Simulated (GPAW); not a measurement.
Ge: relaxation of cell and atoms with PBEsol

The system is Ge.

```xyz
4
Lattice="3.9976 0.0000 0.0000 -1.9988 3.4620 0.0000 0.0000 0.0000 6.5994" Properties=species:S:1:pos:R:3 pbc="T T T"
Ge    0.0000    2.3080    6.1843
Ge    1.9988    1.1540    2.8846
Ge    0.0000    2.3080    3.7148
Ge    1.9988    1.1540    0.4151
```

This isn't the form of Ge at room conditions, which is diamond.

- Program: GPAW 26.7.0
- Task: relaxation of cell and atoms
- Functional: PBEsol
- Potentials or basis: PAW data sets generated in the run's folder for this functional
- Cutoff: 600 eV
- Basis: pw
- k mesh: 7 × 7 × 4
- Occupations: fermi-dirac, width 0.05 eV
- Spin: no spin polarisation
- Target pressure: 10 GPa
- Maxiter: 150
- Optimizer: BFGS
- Fmax: 0.02 eV/Å
- Max steps: 60
- Target pressure: 10 GPa
- Convergence: density=1e-05 forces=0.0001

```json
{
 "Relaxed volume": "20.50 Å³/atom",
 "Relaxed cell": "a = 3.859 Å, b = 3.859 Å, c = 6.359 Å, α = 90.00°, β = 90.00°, γ = 120.00°",
 "Space group after relaxing (to 0.05 Å)": "P6_3/mmc (No. 194)",
 "Energy change on relaxing (the enthalpy is what falls)": "+67.9 meV/atom",
 "Ionic steps": "5",
 "Pressure after relaxing": "10.0 GPa",
 "Largest force after relaxing": "0.006 eV/Å",
 "Band gap on the k mesh": "none (metal or under the smearing width)"
}
```

Forces in eV/Å, atoms in the order of the input:
```
Ge   0.000  0.000 -0.006
Ge   0.000  0.000 -0.006
Ge   0.000  0.000  0.006
Ge   0.000  0.000  0.006
```

Stress tensor (GPa, compression positive):
```
 9.94  0.00  0.00
 0.00  9.94  0.00
 0.00  0.00 10.11
```

Step by step:
| step | energy change (eV) | largest force (eV/Å) | pressure (GPa) | volume (Å³) |
| --- | --- | --- | --- | --- |
| 1 | 0.0000 | 0.0057 | 0.27 | 91.33 |
| 2 | 0.0067 | 0.0027 | 1.31 | 89.99 |
| 3 | 0.3634 | 0.0121 | 11.93 | 80.66 |
| 4 | 0.2629 | 0.0078 | 9.80 | 82.14 |
| 5 | 0.2715 | 0.0063 | 9.99 | 82.00 |

Final structure:
```xyz
4
Lattice="3.8588 0.0000 0.0000 -1.9294 3.3418 0.0000 0.0000 0.0000 6.3588" Properties=species:S:1:pos:R:3 pbc="T T T"
Ge    0.0000    2.2279    5.9582
Ge    1.9294    1.1139    2.7788
Ge    0.0000    2.2279    3.5799
Ge    1.9294    1.1139    0.4006
```

Levels at points of the mesh, in eV from the Fermi level:
| k point | band 5 | band 6 | band 7 | band 8 | band 9 | band 10 | band 11 | band 12 |
| --- | --- | --- | --- | --- | --- | --- | --- | --- |
| (0.00, 0.00, 0.00) | -1.86 | -0.36 | -0.01 | -0.01 | -0.01 | 0.88 | 2.04 | 2.04 |
| (0.00, 0.00, 0.50) | -1.15 | -1.15 | -1.15 | -1.15 | 0.84 | 0.84 | 3.25 | 3.25 |

Wall time 120 s on 1 thread of Arm Neoverse V1, with other jobs on the host, peak memory 0.22 GiB.

Caveat: the real-space grid changes only in steps as the cell moves.
